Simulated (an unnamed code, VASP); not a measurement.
# Two plane-wave programs on BiSe

```xyz
2
Lattice="0.0000 2.9950 2.9950 2.9950 0.0000 2.9950 2.9950 2.9950 0.0000" Properties=species:S:1:pos:R:3 pbc="T T T"
Bi    0.0000    0.0000    0.0000
Se    2.9950    2.9950    2.9950
```

Measurements of this composition are mostly on another form, of space group No. 164.

Alike in both runs: task single point; functional PBE; k mesh 7 × 7 × 7; occupations methfessel-paxton of order 1, width 0.3 eV; no spin polarisation.

```csv
,VASP,unnamed code
version,VASP 6.6.1,unnamed code
potentials or method,"VASP PAW PBE potentials, release 64 (Bi_d, Se)","plane waves, PAW"
plane-wave cutoff (eV),520,420
valence electrons in the cell,21,31
```

|  | VASP | unnamed code | unnamed code less VASP |
| --- | --- | --- | --- |
| pressure (GPa) | 5.7 | 5.8 | +0.01 |

The two sets of potentials don't hold the same shells in valence.
